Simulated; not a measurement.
BaAl₂Si₂O₈ — 17O NMR of the central transition

Cell: a Materials Project structure (computed, not necessarily an observed phase), atoms as given.

```cif
data_BaAl2Si2O8
_symmetry_space_group_name_H-M 'P-3'
_symmetry_Int_Tables_number 147
_cell_length_a 5.3450
_cell_length_b 5.3450
_cell_length_c 7.9633
_cell_angle_alpha 90.000
_cell_angle_beta 90.000
_cell_angle_gamma 120.000
loop_
_atom_site_label
_atom_site_type_symbol
_atom_site_symmetry_multiplicity
_atom_site_Wyckoff_symbol
_atom_site_fract_x
_atom_site_fract_y
_atom_site_fract_z
Ba Ba 1 a 0.0000 0.0000 0.0000
Al Al 2 d 0.6667 0.3333 0.7031
Si Si 2 d 0.6667 0.3333 0.2865
O6 O 2 d 0.6667 0.3333 0.4874
O8 O 6 g 0.5624 0.9888 0.7904
```

One atom of each set is listed.

Level of theory: DFT, r2SCAN, plane waves and PAW, scalar-relativistic, 500 eV cutoff, Γ-centred 5×5×3 k-points, Fermi–Dirac smearing 0.02 eV.

17O has I = 5/2 and Q = -25.58 mb (Pyykkö 2018); at 9.4 T its Larmor frequency is ν₀ = 54.3 MHz. Only the quadrupole interaction is simulated: positions count from each site's isotropic chemical shift, and J coupling is left out, as are shift anisotropy and dipolar coupling, which fast spinning averages.

**Question.** What does the 17O spectrum (fast magic-angle spinning) show for each site?

**Answer.** 

| site | first shell | C_Q (MHz) | η | P_Q (MHz) | δ_QIS (ppm) | breadth (kHz) |
| --- | --- | --- | --- | --- | --- | --- |
| O6 | 1 Si at 1.60 Å, 1 Al at 1.72 Å, angle 180° | -4.77 | 0.00 | 4.77 | -46.4 | 5.40 |
| O8 | 1 Si at 1.65 Å, 1 Al at 1.78 Å, angle 128°; also 1 Ba at 2.85 Å | -3.40 | 0.39 | 3.49 | -24.8 | 3.11 |

δ_QIS = −(ν_Q²/30ν₀²)[I(I+1) − 3/4](1 + η²/3) × 10⁶ ppm with ν_Q = 3|C_Q|/[2I(2I−1)]; it falls as 1/B₀² in ppm, and the breadth as 1/B₀ in kHz.

An axis of threefold or higher order runs through O6, so V_zz lies along it and η is zero.

At this cell the principal stresses reach 5 GPa in size with r2SCAN, which can matter for small gradients. The largest force is 0.4 eV/Å, so the atoms aren't at the calculated equilibrium and relaxing them would move these values.

The run behind this (13 atoms in its input) took 32 s (wall time) on one thread of Arm Neoverse V1. Launch command: `dft run input.yaml --threads 1 --pin off --max-ram 2560MiB --backend cpu --events-out ev --progress --plain --runs-dir out`. The host was shared, so the time is rough. The program was a development build.
